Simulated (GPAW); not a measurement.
Crystal: ScS.

```
Sc S
1.0
     0.00000    2.58300    2.58300
     2.58300    0.00000    2.58300
     2.58300    2.58300    0.00000
Sc S
1 1
Direct
  0.50000 0.50000 0.50000
  0.00000 0.00000 0.00000
```

* Program: GPAW 26.7.0
* Task: relaxation of cell and atoms
* Functional: PBEsol
* Dispersion: D3(BJ)
* Potentials or basis: PAW data sets generated in the run's folder for this functional
* Cutoff: 600 eV
* Basis: pw
* k mesh: 9 × 9 × 9
* Occupations: fermi-dirac, width 0.05 eV
* Spin: no spin polarisation

At the start: pressure -5.2 GPa; volume 17.23 Å³/atom.

How do energy, volume and symmetry change on relaxing?

Over 4 steps the energy falls by 13.3 meV/atom and the volume is 16.44 Å³/atom (-4.6 %); space group Fm-3m (No. 225, to 0.05 Å).

The path:
```tsv
step	energy change (eV)	largest force (eV/Å)	pressure (GPa)	volume (Å³)
1	0.0000	0.0000	-5.17	34.47
2	-0.0116	0.0000	-3.97	34.06
3	-0.0265	0.0000	0.24	32.80
4	-0.0266	0.0000	-0.01	32.87
```

Final structure:
```yaml
crystal:
  lattice:
    - [0.00000, 2.54253, 2.54253]
    - [2.54253, 0.00000, 2.54253]
    - [2.54253, 2.54253, 0.00000]
  atoms:
    - { symbol: Sc, position: [0.50000, 0.50000, 0.50000] }
    - { symbol: S, position: [0.00000, 0.00000, 0.00000] }
```

Caveat: the real-space grid changes only in steps as the cell moves; pairwise dispersion overbinds metals, which lowers pressure and volume.

Cost: the PBEsol+D3(BJ) cell relaxation behind this (2 atoms in its input) needed 52 s on one thread of Arm Neoverse V2. The host was shared, so the time is rough.
